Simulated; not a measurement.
# Li3P: ab initio molecular dynamics

Aim: for Li3P, follow short trajectories in a supercell.

Method: DFT PBE, scalar-relativistic, plane waves, PAW.

## Step 1: The structure to begin with

It takes space group P6_3/mmc (No. 194, hexagonal). The conventional cell has a = 4.264 Å, b = 4.264 Å, c = 7.579 Å, α = 90.00°, β = 90.00°, γ = 120.00°. Around Li (site symmetry -6m2) lie 3 P at 2.46 Å and 6 Li at 2.77 Å. Li (site symmetry 3m) is surrounded by 4 P at 2.52 to 2.77 Å and 7 Li at 2.53 to 2.77 Å. P (site symmetry -6m2) is surrounded by 11 Li at 2.46 to 2.77 Å.

As a file:

```cif
data_structure
_symmetry_space_group_name_H-M 'P6_3/mmc'
_symmetry_Int_Tables_number 194
_cell_length_a 4.2640
_cell_length_b 4.2640
_cell_length_c 7.5790
_cell_angle_alpha 90.000
_cell_angle_beta 90.000
_cell_angle_gamma 120.000
_cell_volume 119.34
loop_
_atom_site_label
_atom_site_type_symbol
_atom_site_symmetry_multiplicity
_atom_site_Wyckoff_symbol
_atom_site_fract_x
_atom_site_fract_y
_atom_site_fract_z
_atom_site_occupancy
Li1 Li 2 b 0.00000 0.00000 0.25000 1
Li2 Li 4 f 0.33333 0.66667 0.58300 1
P1 P 2 c 0.33333 0.66667 0.25000 1
```

Source of the structure: the Crystallography Open Database.

## Step 2: Quick check of gap, pressure and forces

input.yaml

```yaml
crystal:
  lattice:
    - [4.2639989947, 0.0, 0.0]
    - [-2.1319994973, 3.6927314511, 0.0]
    - [0.0, 0.0, 7.579]
  atoms:
    - { symbol: Li, position: [0.0, 0.0, 0.25] }
    - { symbol: Li, position: [0.0, 0.0, 0.75] }
    - { symbol: Li, position: [0.3333333333, 0.6666666667, 0.583] }
    - { symbol: Li, position: [0.6666666667, 0.3333333333, 0.083] }
    - { symbol: Li, position: [0.3333333333, 0.6666666667, 0.917] }
    - { symbol: Li, position: [0.6666666667, 0.3333333333, 0.417] }
    - { symbol: P, position: [0.3333333333, 0.6666666667, 0.25] }
    - { symbol: P, position: [0.6666666667, 0.3333333333, 0.75] }
basis:
  ecutwfc: 420
kpoints:
  mp_grid: { grid: [6, 6, 4] }
hamiltonian:
  xc: pbe
scf:
  occupations: { method: gaussian, width: 0.1 }
output:
  forces: true
  stress: true
  eigenvalues: true
```

The run is started by

```bash
> dft run input.yaml --threads 4 --pin off --max-ram 5120MiB --backend cpu --events-out ev --progress --plain --runs-dir out
```

The log of the run, cut to the lines that bear on the results:

```text
Warning: RAYON_NUM_THREADS=4 ignored (pool sized by the plan → 4); use --threads N
[...]
Pseudopotentials: kind: paw
Pseudopotential: Li, paw, valence charge 3, recommended cutoff 420 eV (normal), Li.paw
Pseudopotential: P, paw, valence charge 5, recommended cutoff 420 eV (normal), P.paw
Functional definition: PBE
[...]
Crystal: 8 atoms, lattice volume = 119.337 Å³
Basis set: ecut = 420 eV, 2323 PW (Γ), exchange–correlation on 60×60×108 points (8 copies of the dense FFT grid, shifted against one another)
Bands: 22, of which v1, the nominal top of the filled ones, is band 14 counted from 1 (13 counted from 0)
Symmetry: 24 space group operations
Space group: P63/mmc (ITA 194), of the structure as read, at distance tolerance 4.9e-5 Å
k-points: 21 of 144
[...]
SCF iter   1: F=—  HF=-2745.230000 eV  |F-HF|=—  |Δ(HF+E_count)|=         —  Δρ=7.37e-4  dr2=1.00e-3  ethr=1.77e-3  ⟨swp⟩=7.3  Hψ=2695  notcnv=0  defer=1
[...]
SCF iter   6: F=-2745.229427 eV  HF=-2745.229427 eV  |F-HF|=1.12e-10  |Δ(HF+E_count)|=   7.42e-9  Δρ=3.15e-7  dr2=2.40e-10  ethr=1.83e-11  ⟨swp⟩=5.2  Hψ=2005  notcnv=0
[...]
SCF converged after 6 iterations
Free energy (F): -2745.229427 eV
[...]
E sigma→0 (E₀):  -2745.229427 eV
Fermi energy:    3.582038 eV
[...]
--- Forces (eV/Å), atoms counted from 1 ---
  atom   1  Li    -0.00000000    -0.00000000     0.00000000
  atom   2  Li    -0.00000000     0.00000000     0.00000000
  atom   3  Li     0.00000000    -0.00000000     0.02357747
  atom   4  Li    -0.00000000     0.00000000     0.02357747
  atom   5  Li     0.00000000    -0.00000000    -0.02357747
  atom   6  Li    -0.00000000     0.00000000    -0.02357747
  atom   7  P      0.00000000    -0.00000000     0.00000000
  atom   8  P      0.00000000     0.00000000     0.00000000
[...]
--- Stress (GPa, compression-positive) ---
       -0.960557       0.000000       0.000000
        0.000000      -0.960557       0.000000
        0.000000       0.000000      -0.419664
  P = ⅓ Tr σ = -0.7803 GPa (-7.803 kbar)
--- Band table (eV; the first three rows and the last of 21) ---
  k-point 0: bands = ["-42.3044", "-42.2809", "-42.2763", "-42.2533", "-41.9415", "-41.9413", "-6.0287", "-5.6512", "-0.0385", "2.6631", "2.8004", "2.8004", "3.2100", "3.2100", "5.5382", "7.0542", "7.1362", "7.1362", "7.3899", "7.4811", "7.4811"]
[...]
```

It took 0.94 s on 4 threads of an x86-64 CPU, shared host; peak memory 0.59 GiB.

The cell is taken as given, not relaxed at this level.

## Step 3: Reference: the perfect supercell

input.yaml

```yaml
crystal:
  lattice:
    - [-2.1319994974, -3.6927314511, 0.0]
    - [-6.395998492, 3.6927314512, 0.0]
    - [0.0, 0.0, -7.579]
  atoms:
    - { symbol: Li, position: [0.5, 0.5, 0.75] }
    - { symbol: Li, position: [0.0, 0.0, 0.75] }
    - { symbol: Li, position: [0.5, 0.5, 0.25] }
    - { symbol: Li, position: [0.0, 0.0, 0.25] }
    - { symbol: Li, position: [0.0, 0.6666666667, 0.417] }
    - { symbol: Li, position: [0.5, 0.1666666667, 0.417] }
    - { symbol: Li, position: [0.0, 0.3333333333, 0.917] }
    - { symbol: Li, position: [0.5, 0.8333333333, 0.917] }
    - { symbol: Li, position: [0.0, 0.6666666667, 0.083] }
    - { symbol: Li, position: [0.5, 0.1666666667, 0.083] }
    - { symbol: Li, position: [0.0, 0.3333333333, 0.583] }
    - { symbol: Li, position: [0.5, 0.8333333333, 0.583] }
    - { symbol: P, position: [0.0, 0.6666666667, 0.75] }
    - { symbol: P, position: [0.5, 0.1666666667, 0.75] }
    - { symbol: P, position: [0.0, 0.3333333333, 0.25] }
    - { symbol: P, position: [0.5, 0.8333333333, 0.25] }
  symmetry: { detect: false }
basis:
  ecutwfc: 420
kpoints:
  mp_grid: { grid: [4, 2, 2], shift: [0.5, 0.5, 0.5] }
hamiltonian:
  xc: pbe
scf:
  occupations: { method: gaussian, width: 0.1 }
output:
  forces: true
  stress: true
  eigenvalues: true
```

The run is started by

```bash
> dft run input.yaml --threads 4 --pin off --max-ram 5120MiB --backend cpu --events-out ev --progress --plain --runs-dir out
```

The log of the run, cut to the lines that bear on the results:

```text
Warning: RAYON_NUM_THREADS=4 ignored (pool sized by the plan → 4); use --threads N
[...]
Pseudopotentials: kind: paw
Pseudopotential: Li, paw, valence charge 3, recommended cutoff 420 eV (normal), Li.paw
Pseudopotential: P, paw, valence charge 5, recommended cutoff 420 eV (normal), P.paw
Functional definition: PBE
[...]
Crystal: 16 atoms, lattice volume = 238.675 Å³
Basis set: ecut = 420 eV, 4671 PW (Γ), exchange–correlation on 60×100×108 points (8 copies of the dense FFT grid, shifted against one another)
Bands: 44, of which v1, the nominal top of the filled ones, is band 28 counted from 1 (27 counted from 0)
Symmetry: 1 space group operations
k-points: 8 of 16 (time reversal used)
[...]
SCF iter   1: F=—  HF=-5490.499222 eV  |F-HF|=—  |Δ(HF+E_count)|=         —  Δρ=9.27e-4  dr2=3.67e-3  ethr=1.77e-3  ⟨swp⟩=12.0  Hψ=2224  notcnv=0  defer=18
[...]
SCF iter   6: F=-5490.499296 eV  HF=-5490.499296 eV  |F-HF|=4.99e-9  |Δ(HF+E_count)|=   5.47e-8  Δρ=2.21e-6  dr2=3.18e-8  ethr=1.79e-10  ⟨swp⟩=8.4  Hψ=1147  notcnv=0
[...]
SCF converged after 6 iterations
Free energy (F): -5490.499296 eV
[...]
E sigma→0 (E₀):  -5490.499296 eV
Fermi energy:    3.838181 eV
[...]
--- Forces (eV/Å), atoms counted from 1 ---
  atom   1  Li     0.00418351    -0.00241671     0.00002055
  atom   2  Li     0.00416546    -0.00240638     0.00002052
  atom   3  Li    -0.00416525     0.00240721    -0.00002023
  atom   4  Li    -0.00418184     0.00241491    -0.00002000
  atom   5  Li    -0.00191366     0.00110521     0.02235140
  atom   6  Li    -0.00192274     0.00111135     0.02234257
  atom   7  Li     0.00191623    -0.00110726     0.02236782
  atom   8  Li     0.00192020    -0.00110888     0.02237308
[...]
--- Stress (GPa, compression-positive) ---
       -0.959115      -0.092779      -0.000001
       -0.092779      -1.066242      -0.000001
       -0.000001      -0.000001      -0.406924
  P = ⅓ Tr σ = -0.8108 GPa (-8.108 kbar)
--- Band table (eV; the first three rows and the last of 8) ---
[...]
```

It took 2 s on 4 threads of an x86-64 CPU, shared host; peak memory 0.67 GiB.

## Step 4: Molecular dynamics, 800 K

58 steps of 1.5 fs with a Langevin thermostat, velocities drawn for 800 K, at 1.02 times the reference volume.

input.yaml: that of step 3 with these lines changed.

```diff
@@ -2,5 +2,5 @@
   lattice:
-    - [-2.1319994974, -3.6927314511, 0.0]
-    - [-6.395998492, 3.6927314512, 0.0]
-    - [0.0, 0.0, -7.579]
+    - [-2.1461191108, -3.717187339, 0.0]
+    - [-6.4383573324, 3.717187339, 0.0]
+    - [0.0, 0.0, -7.6291935158]
   atoms:
@@ -22,3 +22,2 @@
     - { symbol: P, position: [0.5, 0.8333333333, 0.25] }
-  symmetry: { detect: false }
 basis:
@@ -30,3 +29,5 @@
 scf:
-  occupations: { method: gaussian, width: 0.1 }
+  occupations: { method: fermi_dirac, width: 0.0689 }
+  lower_state_search: "off"
+  convergence: { dr2_threshold: 1.0e-07 }
 output:
@@ -34,2 +35,9 @@
   stress: true
-  eigenvalues: true
+md:
+  timestep: 1.5
+  n_steps: 58
+  ensemble: nvt_langevin
+  temperature: 800.0
+  initial_velocities: maxwell_boltzmann
+  seed: 2848
+  friction: 0.05
```

The run is started by

```bash
> dft run input.yaml --threads 4 --pin off --max-ram 5120MiB --backend cpu --events-out ev --progress --plain --runs-dir out
```

The log of the run, cut to the lines that bear on the results:

```text
Warning: md: disabling space-group detection — thermal motion breaks the input geometry's symmetry, so no spatial operation reduces the k-mesh or symmetrises the density; time reversal is kept, so that k and −k are solved as one point where they differ and the mesh holds both, and exact [...]
Warning: output.stress: scf.convergence.dr2_threshold = 1e-7 eV (the SCF's general default) is looser than the 1.6e-9 eV advised for a printed stress (1e-10 eV for each atom of the cell: 16). What an SCF threshold leaves in a stress goes as its square root, and in the free energy as the [...]
Warning: RAYON_NUM_THREADS=4 ignored (pool sized by the plan → 4); use --threads N
[...]
Pseudopotentials: kind: paw
Pseudopotential: Li, paw, valence charge 3, recommended cutoff 420 eV (normal), Li.paw
Pseudopotential: P, paw, valence charge 5, recommended cutoff 420 eV (normal), P.paw
Functional definition: PBE
[...]
Crystal: 16 atoms, lattice volume = 243.448 Å³
Basis set: ecut = 420 eV, 4751 PW (Γ), exchange–correlation on 60×100×108 points (8 copies of the dense FFT grid, shifted against one another)
Bands: 44, of which v1, the nominal top of the filled ones, is band 28 counted from 1 (27 counted from 0)
Symmetry: 1 space group operations
k-points: 8 of 16 (time reversal used)
[...]
SCF iter   1: F=—  HF=-5490.464911 eV  |F-HF|=—  |Δ(HF+E_count)|=         —  Δρ=8.96e-4  dr2=3.53e-3  ethr=1.77e-3  ⟨swp⟩=10.0  Hψ=2056  notcnv=0  defer=31
[...]
md step     0: t =     0.00 fs  T =   750.0 K  F+E_penalty+E_count = -5490.46442912 eV  E_kin = 1.551120 eV  P_inst = -0.8383 GPa  (6 SCF iters)
[...]
md step     5: t =     7.50 fs  T =   513.1 K  F+E_penalty+E_count = -5490.24905508 eV  E_kin = 1.061149 eV  P_inst = -0.8187 GPa  (5 SCF iters)
md step     6: t =     9.00 fs  T =   492.2 K  F+E_penalty+E_count = -5490.18501806 eV  E_kin = 1.017953 eV  P_inst = -0.7729 GPa  (5 SCF iters)
```

## Step 5: The output, continued: dynamics (nvt_langevin) at 800 K, volume x 1.02

The log, continued, cut to the lines that bear on the results:

```text
md step     7: t =    10.50 fs  T =   436.5 K  F+E_penalty+E_count = -5490.11894456 eV  E_kin = 0.902838 eV  P_inst = -0.7573 GPa  (5 SCF iters)
[...]
md step    20: t =    30.00 fs  T =   500.4 K  F+E_penalty+E_count = -5489.60631476 eV  E_kin = 1.034960 eV  P_inst = -0.0227 GPa  (6 SCF iters)
[...]
md step    33: t =    49.50 fs  T =   712.5 K  F+E_penalty+E_count = -5489.51176361 eV  E_kin = 1.473495 eV  P_inst = 0.3085 GPa  (5 SCF iters)
[...]
md step    46: t =    69.00 fs  T =   398.9 K  F+E_penalty+E_count = -5489.18083178 eV  E_kin = 0.825049 eV  P_inst = 0.6413 GPa  (5 SCF iters)
[...]
md step    57: t =    85.50 fs  T =   513.6 K  F+E_penalty+E_count = -5488.66109375 eV  E_kin = 1.062226 eV  P_inst = 1.2602 GPa  (5 SCF iters)
[...]
md step    58: t =    87.00 fs  T =   463.9 K  F+E_penalty+E_count = -5488.62728907 eV  E_kin = 0.959478 eV  P_inst = 1.2203 GPa  (6 SCF iters)
SCF converged after 6 iterations
Free energy (F): -5488.627289 eV
[...]
E sigma→0 (E₀):  -5488.627283 eV
Entropy (-TS):   -0.000012 eV (-0.001 meV/atom)
Fermi energy:    3.681079 eV
[...]
--- Forces (eV/Å), atoms counted from 1 ---
  atom   1  Li    -1.32096549     0.58243943    -0.34880364
  atom   2  Li     0.39333176    -0.18610190    -0.14028270
  atom   3  Li     0.84179220    -0.50270102    -0.20322771
  atom   4  Li     0.55010757     0.96270763    -0.29523957
  atom   5  Li     0.00486889     0.12083632    -0.29790983
  atom   6  Li     0.27808632     0.06301285    -0.36357774
  atom   7  Li     0.24949772     0.13717193     0.70019570
  atom   8  Li     0.27573248    -0.16170550     0.27968374
[...]
--- Stress (GPa, compression-positive) ---
        0.539727      -0.554349       0.971689
       -0.554349       1.580790      -0.315467
        0.971688      -0.315468       0.277567
  P = ⅓ Tr σ = 0.7994 GPa (7.994 kbar)
--- MD trajectory: 58 steps, t = 0.0 → 87.0 fs ---
  final state: T = 463.9 K   F+E_penalty+E_count = -5488.62728907 eV   E_kin = 0.959478 eV
```

Wall time 75 s (4 threads of an x86-64 CPU, shared host); peak memory 0.71 GiB.

## Step 6: Along the run

One row in 3; energies are changes from the first frame, and the pressure holds the kinetic part:

```
time (fs)  T (K)  potential (meV/atom)  pressure (GPa)
      0.0    750                   0.0            -0.8
      4.5    502                   5.9            -1.0
      9.0    492                  17.5            -0.8
     13.5    377                  30.1            -0.7
     18.0    438                  42.0            -0.4
     22.5    479                  46.9            -0.2
     27.0    412                  51.3            -0.1
     31.5    571                  54.8             0.1
     36.0    581                  56.6             0.1
     40.5    780                  57.2             0.3
     45.0    637                  58.9             0.2
     49.5    712                  59.5             0.3
     54.0    729                  61.2             0.4
     58.5    730                  64.9             0.5
     63.0    531                  70.9             0.5
     67.5    445                  78.1             0.6
     72.0    635                  81.3             0.9
     76.5    518                  90.4             1.0
     81.0    526                 101.8             1.1
     85.5    514                 112.7             1.3
```

Frames as positions (Å) and forces (eV/Å):

```xyz
16
Lattice="-2.146 -3.717 0.000 -6.438 3.717 0.000 0.000 0.000 -7.629" Properties=species:S:1:pos:R:3:forces:R:3 pbc="T T T" time_fs=58.5 T_K=730
Li   -4.200   -0.179   -5.522   -0.282    0.115   -0.290
Li   -0.244   -0.150   -5.488    0.490   -0.610   -0.013
Li   -4.264   -0.117   -1.657    0.120    0.437   -0.078
Li   -0.068    0.051   -1.814    0.467   -0.392   -0.224
Li   -4.174    2.272   -3.033   -0.371    0.279    0.006
Li   -2.239   -1.266   -3.055    0.063    0.039   -0.316
Li   -2.048    1.260   -6.935    0.042   -0.140   -0.340
Li   -6.486    0.867   -6.933    0.163    0.389    0.274
Li   -4.166    2.267   -0.420   -0.380    0.042   -0.576
Li   -1.826   -1.524   -0.541   -0.361    0.424    0.207
Li   -2.546    1.105   -4.558    1.035    0.026    0.569
Li   -6.514    0.953   -4.200    0.002    0.164   -0.526
P    -4.181    2.449   -5.688   -0.482   -0.533    0.433
P    -2.150   -1.586   -5.620   -0.192    0.792   -0.214
P    -2.121    1.308   -2.037   -0.105   -0.833    0.675
P    -6.339    1.251   -1.833   -0.209   -0.199    0.412
16
Lattice="-2.146 -3.717 0.000 -6.438 3.717 0.000 0.000 0.000 -7.629" Properties=species:S:1:pos:R:3:forces:R:3 pbc="T T T" time_fs=87.0 T_K=464
Li   -3.939   -0.274   -5.534   -1.321    0.582   -0.349
Li   -0.234   -0.213   -5.415    0.393   -0.186   -0.140
Li   -4.362   -0.002   -1.616    0.842   -0.503   -0.203
Li   -0.171   -0.241   -1.869    0.550    0.963   -0.295
Li   -4.279    2.483   -2.957    0.005    0.121   -0.298
Li   -2.397   -1.396   -2.967    0.278    0.063   -0.364
Li   -2.088    1.179   -7.213    0.249    0.137    0.700
Li   -6.385    0.992   -6.948    0.276   -0.162    0.280
Li   -4.095    2.260   -0.414   -0.556    0.261   -0.438
Li   -1.704   -1.340   -0.404   -0.574   -0.270    0.080
Li   -2.515    1.061   -4.218    0.530    0.125   -1.335
Li   -6.375    1.161   -4.449    0.104   -0.303    0.197
P    -4.047    2.393   -5.678   -0.671   -0.208    0.296
P    -2.209   -1.626   -5.501    1.065    0.109   -0.576
P    -2.230    1.251   -2.090    0.280   -0.612    2.204
P    -6.199    1.227   -1.840   -1.451   -0.118    0.242
```

## Step 7: The last frame on a finer mesh

input.yaml

```yaml
crystal:
  lattice:
    - [-2.1461191108, -3.717187339, 0.0]
    - [-6.4383573324, 3.717187339, 0.0]
    - [0.0, 0.0, -7.6291935158]
  atoms:
    - { symbol: Li, position: [0.5142117437, 0.4403781589, 0.7254173452] }
    - { symbol: Li, position: [0.0701520226, 0.0129460073, 0.7098193057] }
    - { symbol: Li, position: [0.5085715314, 0.5080358355, 0.2118247369] }
    - { symbol: Li, position: [0.0685357103, 0.0036587445, 0.2449638305] }
    - { symbol: Li, position: [0.9974658135, 0.6654006304, 0.3875641677] }
    - { symbol: Li, position: [0.5608184573, 0.1853077567, 0.3888509985] }
    - { symbol: Li, position: [0.0053598873, 0.3225796792, 0.9454986458] }
    - { symbol: Li, position: [0.5436695439, 0.8105502165, 0.9107456804] }
    - { symbol: Li, position: [0.0210581912, 0.6289768058, 0.0543118262] }
    - { symbol: Li, position: [0.4688289126, 0.10831865, 0.0529290534] }
    - { symbol: Li, position: [0.078925921, 0.3643012042, 0.5529072953] }
    - { symbol: Li, position: [0.5083877559, 0.820705064, 0.5831279759] }
    - { symbol: P, position: [0.9886369238, 0.6322898215, 0.744204303] }
    - { symbol: P, position: [0.5853530695, 0.1479771092, 0.7210095552] }
    - { symbol: P, position: [0.0074073512, 0.3438215867, 0.2739547101] }
    - { symbol: P, position: [0.4746141417, 0.8046798581, 0.2412287636] }
basis:
  ecutwfc: 420
kpoints:
  mp_grid: { grid: [6, 4, 4] }
hamiltonian:
  xc: pbe
scf:
  occupations: { method: fermi_dirac, width: 0.0689 }
output:
  forces: true
  stress: true
  eigenvalues: true
  populations: true
```

The run is started by

```bash
> dft run input.yaml --threads 4 --pin off --max-ram 5120MiB --backend cpu --events-out ev --progress --plain --runs-dir out
```

The log of the run, cut to the lines that bear on the results:

```text
Warning: RAYON_NUM_THREADS=4 ignored (pool sized by the plan → 4); use --threads N
[...]
Pseudopotentials: kind: paw
Pseudopotential: Li, paw, valence charge 3, recommended cutoff 420 eV (normal), Li.paw
Pseudopotential: P, paw, valence charge 5, recommended cutoff 420 eV (normal), P.paw
Functional definition: PBE
[...]
Crystal: 16 atoms, lattice volume = 243.448 Å³
Basis set: ecut = 420 eV, 4751 PW (Γ), exchange–correlation on 60×100×108 points (8 copies of the dense FFT grid, shifted against one another)
Bands: 44, of which v1, the nominal top of the filled ones, is band 28 counted from 1 (27 counted from 0)
Symmetry: 1 space group operations
Space group: P1 (ITA 1), of the structure as read, at distance tolerance 6.2e-5 Å
k-points: 52 of 96 (time reversal used)
[...]
  atom   4  Li     0.55011596     0.96103527    -0.29379196
  atom   5  Li    -0.00013598     0.11913138    -0.29147822
  atom   6  Li     0.27441423     0.06467484    -0.35903717
  atom   7  Li     0.24826039     0.14136371     0.70099109
  atom   8  Li     0.27221773    -0.16516200     0.28233324
[...]
--- Stress (GPa, compression-positive) ---
        0.522440      -0.460886       0.974874
       -0.460886       1.665776      -0.314645
        0.974874      -0.314646       0.268504
  P = ⅓ Tr σ = 0.8189 GPa (8.189 kbar)
--- Band table (eV; the first three rows and the last of 52) ---
[...]
--- Löwdin populations: 16 sites ---
  site symbol       q [e]
     0     Li      2.4218
     1     Li      2.4331
     2     Li      2.4115
     3     Li      2.4222
     4     Li      2.4099
     5     Li      2.4109
     6     Li      2.4304
     7     Li      2.4207
     8     Li      2.4270
     9     Li      2.4476
    10     Li      2.4055
    11     Li      2.4142
    12      P      6.4538
    13      P      6.4874
    14      P      6.5082
    15      P      6.5007
  spilling = 0.017773 (of n_electrons = 56.000000)
```

Wall time 12 s (4 threads of an x86-64 CPU, shared host); peak memory 0.93 GiB.

Site by site:

```
atom  Löwdin electrons
 Li1              2.42
 Li2              2.43
 Li3              2.41
 Li4              2.42
 Li5              2.41
 Li6              2.41
 Li7              2.43
 Li8              2.42
 Li9              2.43
Li10              2.45
Li11              2.41
Li12              2.41
 P13              6.45
 P14              6.49
 P15              6.51
 P16              6.50
```

The Löwdin counts miss 1.00 of the 56 electrons, which the atomic orbitals do not span, so they are no charges.

Against the trajectory's mesh the free energy moves by +1.8 meV/atom and the forces by up to 0.022 eV/Å.

## Step 8: Summary of results

| quantity | value |
| --- | --- |
| mean temperature, second half (800 K run) | 591 K, spread 116 K |
| mean pressure, second half (800 K run) | 0.7 GPa |
| mean potential energy above the perfect cell (800 K run) | 80 meV/atom |
| mean square move, first to last frame (800 K run) | Li 0.09, P 0.08 Å² |

In words: Over the second half of the 800 K run the temperature averages 591 K, with a standard deviation of 116 K. Among the stored frames no atom gets farther than 0.5 Å from its first place (drift of the whole removed), against a shortest distance of 2.48 Å, so within this short run the atoms stay near their sites. The coarse mesh of the trajectory leaves force errors of up to 0.02 eV/Å. The trajectories are far too short for converged averages.
